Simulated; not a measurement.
# Te2W (Pmn2_1): notebook

One crystal, Te2W, is run at these levels: LDA, PBEsol; tasks: band structure.

Program: an electronic-structure code. These are calculated values, not measurements. Logs are shortened: lines on timing, memory, paths and dates and some standing lists are left out, and cuts for length are marked.

### 1 Starting point

It takes space group Pmn2_1 (No. 31, orthorhombic). The conventional cell has a = 3.496 Å, b = 6.282 Å, c = 14.070 Å, α = 90.00°, β = 90.00°, γ = 90.00°. W (site symmetry m) is surrounded by 6 Te at 2.71 to 2.82 Å and 2 W at 2.86 Å. W (site symmetry m) is surrounded by 6 Te at 2.71 to 2.82 Å and 2 W at 2.86 Å. Around Te (site symmetry m) lie 3 W at 2.71 to 2.72 Å. Te (site symmetry m) has 3 W at 2.81 Å as nearest neighbours. Around Te (site symmetry m) lie 3 W at 2.71 Å. Te (site symmetry m) has 3 W at 2.82 Å as nearest neighbours.

### 2 Band structure, LDA

input.yaml

```yaml
crystal:
  lattice:
    - [3.496, 0.0, 0.0]
    - [0.0, 6.282, 0.0]
    - [0.0, 0.0, 14.07]
  atoms:
    - { symbol: W, position: [0.0, 0.9005, 0.5] }
    - { symbol: W, position: [0.5, 0.0995, 0.0] }
    - { symbol: W, position: [0.5, 0.5414, 0.5149] }
    - { symbol: W, position: [0.0, 0.4586, 0.0149] }
    - { symbol: Te, position: [0.5, 0.8002, 0.36] }
    - { symbol: Te, position: [0.0, 0.1998, 0.86] }
    - { symbol: Te, position: [0.0, 0.8517, 0.1107] }
    - { symbol: Te, position: [0.5, 0.1483, 0.6107] }
    - { symbol: Te, position: [0.5, 0.3559, 0.1551] }
    - { symbol: Te, position: [0.0, 0.6441, 0.6551] }
    - { symbol: Te, position: [0.0, 0.2941, 0.4035] }
    - { symbol: Te, position: [0.5, 0.7059, 0.9035] }
hamiltonian:
  xc: lda
  pseudopotentials: { kind: paw }
kpoints:
  mp_grid: { grid: [8, 5, 2] }
  band_path:
    path:
      - [[0.0, 0.0, 0.0], [0.5, 0.0, 0.0], [0.5, 0.5, 0.0], [0.0, 0.5, 0.0], [0.0, 0.0, 0.0], [0.0, 0.0, 0.5], [0.5, 0.0, 0.5], [0.5, 0.5, 0.5], [0.0, 0.5, 0.5], [0.0, 0.0, 0.5]]
      - [[0.0, 0.5, 0.0], [0.0, 0.5, 0.5]]
      - [[0.5, 0.0, 0.5], [0.5, 0.0, 0.0]]
      - [[0.5, 0.5, 0.0], [0.5, 0.5, 0.5]]
    npoints: 10
scf:
  occupations: { method: fermi_dirac, width: 0.05 }
  n_extra_bands: 30
output:
  forces: true
  stress: true
  eigenvalues: true
  fatbands: true
```

Potentials or basis: built-in PAW.

Command:

```sh
> dft run input.yaml --threads 4 --pin off --max-ram 11264MiB --backend cpu --events-out ev --progress --plain --runs-dir out
```

Log:

```text
Warning: RAYON_NUM_THREADS=4 ignored (pool sized by the plan → 4); use --threads N
scf.n_extra_bands = 30 over 92 filled bands (N_el = 184.0): the run solves 122 bands
Engine: dft, x86_64-unknown-linux-gnu
Pseudopotentials: kind: paw
Pseudopotential: W, paw, valence charge 14, recommended cutoff 420 eV (normal), W.paw
Pseudopotential: Te, paw, valence charge 16, recommended cutoff 420 eV (normal), Te.paw
Functional definition: SPW92
  exchange = slater_x
  correlation = pw_c
Crystal: 12 atoms, lattice volume = 309.004 Å³
Basis set: ecut = 420 eV, 6041 PW (Γ)
Bands: 122, of which v1, the nominal top of the filled ones, is band 92 counted from 1 (91 counted from 0)
Symmetry: 4 space group operations
Space group: Pmn21 (ITA 31), of the structure as read, at distance tolerance 6.8e-5 Å
k-points: 30 of 80
Non-local potential: W, projectors of the file, l = 0: 3, l = 1: 2, l = 2: 2, l = 3: 1
Non-local potential: Te, projectors of the file, l = 0: 2, l = 1: 2, l = 2: 2, l = 3: 2
PAW form: soft (Blöchl's): semilocal exchange-correlation on the pseudo side does not see the compensation charge
PAW frozen core: W, regenerated for the run's functional, and the local potential with it (the file was generated under x = pbe(κ = 0.804, μ = 0.2195149727645171), c = pbe(β = 0.06672455060314922))
PAW frozen core: Te, regenerated for the run's functional, and the local potential with it (the file was generated under x = pbe(κ = 0.804, μ = 0.2195149727645171), c = pbe(β = 0.06672455060314922))
PAW one-centre angular grid: W, 590 points (default); XC on 64 Gauss nodes
PAW one-centre angular grid: Te, 590 points (default); XC on 64 Gauss nodes
Initial density: superposition of atomic densities (neutral atoms: chi_scale 0, normalization atom), corrected by the library's trained network
Initial wavefunctions: pseudopotential atomic-orbital guess
Functional: x = slater, c = lda
SCF iter   1: F=—  HF=-95138.199745 eV  |F-HF|=—  |Δ(HF+E_count)|=         —  Δρ=6.07e-3  dr2=4.61e-2  ethr=1.77e-3  ⟨swp⟩=6.0  Hψ=15942  notcnv=0  defer=245
preconditioner: auto → LDOS  [metal: Δε(μ)=0.067 eV  Ē_g=9.066 eV  σ=0.050 eV  W_gap=0.30  n_scr=88 (ndim 8)  ℏωp=17.9 eV  f_vac=0.033  D(μ)=2.32/eV (n_scr^D=10)  β→1.0]
SCF iter   2: F=—  HF=-95138.193497 eV  |F-HF|=—  |Δ(HF+E_count)|=   6.25e-3  Δρ=1.61e-3  dr2=1.10e-2  ethr=2.51e-5  ⟨swp⟩=2.0  Hψ=6971  notcnv=0  defer=586
SCF iter   3: F=—  HF=-95138.191369 eV  |F-HF|=—  |Δ(HF+E_count)|=   2.13e-3  Δρ=1.11e-3  dr2=1.29e-2  ethr=5.96e-6  ⟨swp⟩=2.0  Hψ=6026  notcnv=0  defer=586
SCF iter   4: F=—  HF=-95138.189560 eV  |F-HF|=—  |Δ(HF+E_count)|=   1.81e-3  Δρ=3.46e-4  dr2=6.54e-4  ethr=5.96e-6  ⟨swp⟩=2.0  Hψ=3765  notcnv=0  defer=586
SCF iter   5: F=—  HF=-95138.189327 eV  |F-HF|=—  |Δ(HF+E_count)|=   2.34e-4  Δρ=9.28e-5  dr2=5.65e-5  ethr=3.56e-7  ⟨swp⟩=2.0  Hψ=5224  notcnv=0  defer=586
SCF iter   6: F=—  HF=-95138.189407 eV  |F-HF|=—  |Δ(HF+E_count)|=   8.10e-5  Δρ=2.02e-5  dr2=2.06e-6  ethr=3.07e-8  ⟨swp⟩=3.0  Hψ=5738  notcnv=0  defer=586
SCF iter   7: F=—  HF=-95138.189407 eV  |F-HF|=—  |Δ(HF+E_count)|=   2.12e-7  Δρ=7.08e-6  dr2=4.23e-7  ethr=1.12e-9  ⟨swp⟩=2.0  Hψ=4106  notcnv=0  defer=583
SCF iter   8: F=-95138.189407 eV  HF=-95138.189407 eV  |F-HF|=9.72e-9  |Δ(HF+E_count)|=   4.30e-8  Δρ=1.93e-6  dr2=1.51e-8  ethr=5.43e-11  ⟨swp⟩=12.5  Hψ=18618  notcnv=0
SCF 1 converged in 8 iterations: F = -95138.189407 eV  dr2 = 1.51e-8
NSCF: frozen V_eff on 124 k-points
SCF converged after 8 iterations
Free energy (F): -95138.189407 eV
Harris-Foulkes:  -95138.189407 eV  (|F-HF|=9.72e-9)
Internal energy: -95138.169067 eV  (E = F + TS)
E sigma→0 (E₀):  -95138.179237 eV
Entropy (-TS):   -0.020341 eV (-1.695 meV/atom)
Fermi energy:    12.296294 eV
--- Per-component energies (eV) ---
  E_band       = -2548.961191
  E_kinetic    = 3263.685708
  E_local      = -14867.519070  (includes V_loc(G=0)·N_el)
  E_nonlocal   = -2407.242032
  E_hartree    = 8423.895975
  E_xc         = -2053.146294
  E_vxc        = -1797.763528  (∫ρ·V_xc dr)
  E_paw        = -69323.130419  (= ΣΔE_a)
  E_vpaw       = -3587.912646  (= ΣTr[D̂ρ^β])
  E_aug_tail   = -0.001839  (compensation charges beyond the density's cutoff)
  E_ewald      = -18181.272996
  E_core_change = 6.561901  (= ΣΔE_core)
  E_smearing   = -0.020341  (= −TS)
  E_closure    = 0.000000  (closes the sum)
  Σ components = -95138.189407   (vs F -95138.189407, Δ=0.00e0)
--- Forces (eV/Å), atoms counted from 1 ---
  atom   1  W      0.00000000    -0.26059790    -0.04026553
  atom   2  W      0.00000000     0.26059790    -0.04026553
  atom   3  W      0.00000000     0.29588736     0.03019248
  atom   4  W      0.00000000    -0.29588736     0.03019248
  atom   5  Te     0.00000000     0.00546365     0.35954353
  atom   6  Te     0.00000000    -0.00546365     0.35954353
  atom   7  Te     0.00000000     0.04457439    -0.29090642
  atom   8  Te     0.00000000    -0.04457439    -0.29090642
  atom   9  Te     0.00000000     0.03617365    -0.39119019
  atom  10  Te     0.00000000    -0.03617365    -0.39119019
  atom  11  Te     0.00000000     0.03873783     0.33261924
  atom  12  Te     0.00000000    -0.03873783     0.33261924
  max |Σ_I F_I| component: 1.38e-5 eV/Å
--- Stress (GPa, compression-positive) ---
       -3.730786       0.000000       0.000000
        0.000000      -3.570514       0.000000
        0.000000       0.000000      -3.295327
  P = ⅓ Tr σ = -3.5322 GPa (-35.322 kbar)
--- Band table (eV; the first three rows and the last of 30) ---
  k-point 0: bands = ["-61.8143", "-61.8143", "-61.7801", "-61.7801", "-26.2001", "-26.2001", "-26.1788", "-26.1788", "-26.1070", "-26.1070", "-26.0055", "-26.0055", "-25.9964", "-25.9964", "-25.8040", "-25.8040", "-24.6276", "-24.6272", "-24.6174", "-24.6171", "-24.6116", "-24.6115", "-24.6033", "-24.6032", "-24.5966", "-24.5964", "-24.5835", "-24.5835", "-24.5801", "-24.5787", "-24.5726", "-24.5725", "-24.5644", "-24.5643", "-24.5564", "-24.5551", "-24.4627", "-24.4627", "-24.4543", "-24.4543", "-24.4474", "-24.4473", "-24.4385", "-24.4385", "-24.4058", "-24.4057", "-24.3941", "-24.3941", "-24.3643", "-24.3643", "-24.3620", "-24.3619", "-24.3562", "-24.3562", "-24.3503", "-24.3502", "-1.1912", "-0.9470", "-0.1178", "0.3046", "0.8572", "1.0319", "1.0461", "1.2355", "5.9435", "6.0194", "6.2376", "7.0342", "7.1895", "7.4955", "7.8910", "7.9766", "8.6777", "9.5459", "9.6008", "9.6272", "9.7118", "9.7354", "9.8741", "10.1932", "10.4705", "10.4917", "10.8017", "11.0585", "11.3164", "11.4998", "11.6656", "11.7742", "11.9543", "12.1736", "12.1965", "12.2796", "13.1115", "13.2641", "13.3720", "13.4347", "13.5145", "14.2335", "14.3206", "14.6103", "14.7148", "14.8994", "15.3984", "15.4679", "15.5995", "15.8474", "15.8839", "16.0436", "16.4121", "16.6476", "16.7354", "17.1174", "17.7465", "17.9636", "18.5998", "19.0054", "19.1463", "19.4060", "19.6789", "19.7842", "20.0624", "20.5783"]
  k-point 1: bands = ["-61.8143", "-61.8143", "-61.7801", "-61.7801", "-26.2001", "-26.2001", "-26.1788", "-26.1788", "-26.1070", "-26.1070", "-26.0055", "-26.0055", "-25.9964", "-25.9964", "-25.8040", "-25.8040", "-24.6274", "-24.6274", "-24.6173", "-24.6173", "-24.6116", "-24.6116", "-24.6033", "-24.6033", "-24.5965", "-24.5965", "-24.5835", "-24.5835", "-24.5794", "-24.5794", "-24.5725", "-24.5725", "-24.5644", "-24.5644", "-24.5557", "-24.5557", "-24.4627", "-24.4627", "-24.4543", "-24.4543", "-24.4474", "-24.4474", "-24.4385", "-24.4385", "-24.4058", "-24.4058", "-24.3941", "-24.3941", "-24.3643", "-24.3643", "-24.3620", "-24.3620", "-24.3562", "-24.3562", "-24.3502", "-24.3502", "-1.0886", "-1.0886", "0.1134", "0.1134", "0.8895", "0.8895", "1.1930", "1.1930", "6.0977", "6.0977", "6.4121", "6.4121", "7.2849", "7.2849", "8.0571", "8.0571", "9.2387", "9.2387", "9.5849", "9.5849", "9.7236", "9.7236", "9.9627", "9.9627", "10.5047", "10.5047", "10.8596", "10.8596", "11.5173", "11.5173", "11.5896", "11.5896", "12.1667", "12.1667", "12.2152", "12.2152", "13.1510", "13.1510", "13.4433", "13.4433", "13.8842", "13.8842", "14.4114", "14.4114", "14.6545", "14.6545", "15.6964", "15.6964", "15.7852", "15.7852", "15.8330", "15.8330", "16.6469", "16.6469", "16.8433", "16.8433", "17.9550", "17.9550", "18.6401", "18.6401", "18.8949", "18.8949", "20.1512", "20.1512", "20.6246", "20.6246"]
  k-point 2: bands = ["-61.8143", "-61.8143", "-61.7801", "-61.7801", "-26.2015", "-26.2014", "-26.1789", "-26.1789", "-26.1071", "-26.1071", "-26.0050", "-26.0050", "-25.9962", "-25.9962", "-25.8021", "-25.8021", "-24.6275", "-24.6272", "-24.6174", "-24.6171", "-24.6115", "-24.6115", "-24.6033", "-24.6033", "-24.5966", "-24.5964", "-24.5835", "-24.5835", "-24.5800", "-24.5787", "-24.5726", "-24.5725", "-24.5644", "-24.5644", "-24.5562", "-24.5550", "-24.4628", "-24.4628", "-24.4544", "-24.4543", "-24.4475", "-24.4474", "-24.4386", "-24.4386", "-24.4058", "-24.4057", "-24.3941", "-24.3941", "-24.3647", "-24.3646", "-24.3621", "-24.3620", "-24.3569", "-24.3569", "-24.3504", "-24.3504", "-1.0546", "-0.8101", "-0.0475", "0.3102", "0.5712", "0.7414", "0.9998", "1.2081", "5.8106", "6.2526", "6.8745", "7.0837", "7.4527", "7.5654", "7.7979", "8.1434", "8.7572", "9.1965", "9.5991", "9.6620", "9.8293", "9.8445", "9.8655", "9.8768", "10.3243", "10.3898", "10.8632", "11.0166", "11.3135", "11.4426", "11.5601", "11.6374", "11.8878", "11.9354", "12.0169", "12.1996", "12.8366", "13.0325", "13.2174", "13.3090", "13.5227", "14.1433", "14.2159", "14.8469", "14.8768", "14.9552", "15.4677", "15.5576", "15.6751", "15.7612", "16.0375", "16.0807", "16.3310", "16.5558", "16.9386", "17.5892", "17.9466", "18.0685", "18.7756", "19.1367", "19.1928", "19.4936", "19.8997", "19.9169", "20.5939", "20.7557"]
  k-point 29: bands = ["-61.7954", "-61.7954", "-61.7950", "-61.7950", "-26.2664", "-26.2664", "-26.2613", "-26.2613", "-26.0842", "-26.0842", "-26.0807", "-26.0807", "-25.8767", "-25.8767", "-25.8753", "-25.8753", "-24.6155", "-24.6155", "-24.6111", "-24.6111", "-24.6056", "-24.6056", "-24.6022", "-24.6022", "-24.5934", "-24.5934", "-24.5870", "-24.5870", "-24.5683", "-24.5683", "-24.5656", "-24.5656", "-24.5601", "-24.5601", "-24.5585", "-24.5585", "-24.4467", "-24.4467", "-24.4413", "-24.4413", "-24.4383", "-24.4383", "-24.4329", "-24.4329", "-24.4085", "-24.4085", "-24.4019", "-24.4019", "-24.3632", "-24.3632", "-24.3574", "-24.3574", "-24.3565", "-24.3565", "-24.3513", "-24.3513", "0.9879", "0.9879", "1.0661", "1.0661", "1.4514", "1.4514", "1.4683", "1.4683", "6.0164", "6.0164", "6.0608", "6.0608", "7.2751", "7.2751", "7.3159", "7.3159", "8.4798", "8.4798", "8.6979", "8.6979", "9.3620", "9.3620", "9.6432", "9.6432", "9.7828", "9.7828", "10.0132", "10.0132", "10.3701", "10.3701", "10.4221", "10.4221", "11.1011", "11.1011", "11.1733", "11.1733", "13.5615", "13.5615", "13.6648", "13.6648", "14.0611", "14.0611", "14.2019", "14.2019", "14.4757", "14.4757", "14.8333", "14.8333", "15.7042", "15.7042", "16.1059", "16.1059", "16.3032", "16.3032", "16.4944", "16.4944", "17.2840", "17.2840", "17.5254", "17.5254", "18.4457", "18.4457", "18.8455", "18.8455", "19.3086", "19.3086"]
```

Run time: 3.3 min. Hardware: 4 threads of Intel Xeon at 2.70GHz, shared host; peak memory 2.6 GiB.

What came out:

* Free energy: -95138.1894 eV
* Pressure: -3.5 GPa
* Largest force: 0.393 eV/Å
* Band gap on the k mesh: none (metal or under the smearing width)

Forces on the atoms (eV/Å):
```
W    0.000 -0.261 -0.040
W    0.000  0.261 -0.040
W    0.000  0.296  0.030
W    0.000 -0.296  0.030
Te   0.000  0.005  0.360
Te   0.000 -0.005  0.360
Te   0.000  0.045 -0.291
Te   0.000 -0.045 -0.291
Te   0.000  0.036 -0.391
Te   0.000 -0.036 -0.391
Te   0.000  0.039  0.333
Te   0.000 -0.039  0.333
```

Levels at the corners of the path, in eV from the Fermi level:
| point | band 88 | band 89 | band 90 | band 91 | band 92 | band 93 | band 94 | band 95 | band 96 | band 97 |
| --- | --- | --- | --- | --- | --- | --- | --- | --- | --- | --- |
| Γ | -0.52 | -0.34 | -0.12 | -0.10 | -0.02 | 0.82 | 0.97 | 1.08 | 1.14 | 1.22 |
| X | -1.71 | -1.63 | -1.63 | -1.60 | -1.60 | 1.33 | 1.33 | 1.48 | 1.48 | 1.54 |
| S | -1.85 | -1.11 | -1.11 | -1.06 | -1.06 | 1.31 | 1.31 | 1.33 | 1.33 | 1.93 |
| Y | -0.90 | -0.88 | -0.87 | -0.72 | -0.64 | 0.22 | 0.26 | 0.69 | 0.76 | 1.58 |
| Γ | -0.52 | -0.34 | -0.12 | -0.10 | -0.02 | 0.82 | 0.97 | 1.08 | 1.14 | 1.22 |
| Z | -0.71 | -0.13 | -0.13 | -0.08 | -0.08 | 0.85 | 0.85 | 1.15 | 1.15 | 1.59 |
| U | -1.80 | -1.65 | -1.65 | -1.54 | -1.54 | 1.28 | 1.28 | 1.45 | 1.45 | 1.58 |
| R | -1.83 | -1.12 | -1.12 | -1.06 | -1.06 | 1.27 | 1.27 | 1.34 | 1.34 | 1.83 |
| T | -0.90 | -0.88 | -0.88 | -0.55 | -0.55 | 0.26 | 0.26 | 0.72 | 0.72 | 1.46 |
| Z | -0.71 | -0.13 | -0.13 | -0.08 | -0.08 | 0.85 | 0.85 | 1.15 | 1.15 | 1.59 |
| Y | -0.90 | -0.88 | -0.87 | -0.72 | -0.64 | 0.22 | 0.26 | 0.69 | 0.76 | 1.58 |
| T | -0.90 | -0.88 | -0.88 | -0.55 | -0.55 | 0.26 | 0.26 | 0.72 | 0.72 | 1.46 |
| U | -1.80 | -1.65 | -1.65 | -1.54 | -1.54 | 1.28 | 1.28 | 1.45 | 1.45 | 1.58 |
| X | -1.71 | -1.63 | -1.63 | -1.60 | -1.60 | 1.33 | 1.33 | 1.48 | 1.48 | 1.54 |
| S | -1.85 | -1.11 | -1.11 | -1.06 | -1.06 | 1.31 | 1.31 | 1.33 | 1.33 | 1.93 |
| R | -1.83 | -1.12 | -1.12 | -1.06 | -1.06 | 1.27 | 1.27 | 1.34 | 1.34 | 1.83 |

Caveat: spin-orbit coupling is left out, which moves the levels of the heavy elements; the PAW data sets come from PBE, with cores solved anew for the run's functional, which leaves a small shift of forces and pressure.

### 3 Band structure, PBEsol

input.yaml: that of step 2 with these lines changed.

```diff
@@ -19,3 +19,3 @@
 hamiltonian:
-  xc: lda
+  xc: pbesol
   pseudopotentials: { kind: paw }
@@ -37,2 +37,2 @@
   eigenvalues: true
-  fatbands: true
+  fatbands: false
```

Potentials or basis: built-in PAW.

Command:

```sh
> dft run input.yaml --threads 4 --pin off --max-ram 11264MiB --backend cpu --events-out ev --progress --plain --runs-dir out
```

Run time: 1.9 min. Hardware: 4 threads of Intel Xeon at 2.70GHz, shared host; peak memory 2.7 GiB.

Results (log left out):

| Property | Result |
| --- | --- |
| Free energy | -96239.6262 eV |
| Pressure | -1.5 GPa |
| Largest force | 0.229 eV/Å |
| Band gap on the k mesh | none (metal or under the smearing width) |

Forces on the atoms (eV/Å):
```
W    0.000 -0.191 -0.032
W    0.000  0.191 -0.032
W    0.000  0.228  0.021
W    0.000 -0.228  0.021
Te   0.000  0.010  0.116
Te   0.000 -0.010  0.116
Te   0.000  0.021 -0.153
Te   0.000 -0.021 -0.153
Te   0.000  0.038 -0.148
Te   0.000 -0.038 -0.148
Te   0.000  0.012  0.197
Te   0.000 -0.012  0.197
```

Stress tensor (GPa, compression positive):
```
-1.87  0.00  0.00
 0.00 -1.55  0.00
 0.00  0.00 -1.08
```

Levels at the corners of the path, in eV from the Fermi level:
```csv
point,band 90,band 91,band 92,band 93,band 94,band 95
Γ,-0.12,-0.10,-0.02,0.82,0.97,1.09
X,-1.64,-1.61,-1.61,1.34,1.34,1.51
S,-1.13,-1.08,-1.08,1.34,1.34,1.36
Y,-0.87,-0.72,-0.64,0.22,0.27,0.70
Γ,-0.12,-0.10,-0.02,0.82,0.97,1.09
Z,-0.13,-0.08,-0.08,0.86,0.86,1.16
U,-1.66,-1.54,-1.54,1.28,1.28,1.48
R,-1.14,-1.08,-1.08,1.30,1.30,1.37
T,-0.88,-0.55,-0.55,0.27,0.27,0.73
Z,-0.13,-0.08,-0.08,0.86,0.86,1.16
Y,-0.87,-0.72,-0.64,0.22,0.27,0.70
T,-0.88,-0.55,-0.55,0.27,0.27,0.73
U,-1.66,-1.54,-1.54,1.28,1.28,1.48
X,-1.64,-1.61,-1.61,1.34,1.34,1.51
S,-1.13,-1.08,-1.08,1.34,1.34,1.36
R,-1.14,-1.08,-1.08,1.30,1.30,1.37
```

Caveat: spin-orbit coupling is left out, which moves the levels of the heavy elements; this functional lacks dispersion, which binds the layers, so the pressure and a relaxed spacing across them are unreliable; the PAW data sets come from PBE, with cores solved anew for the run's functional, which leaves a small shift of forces and pressure.
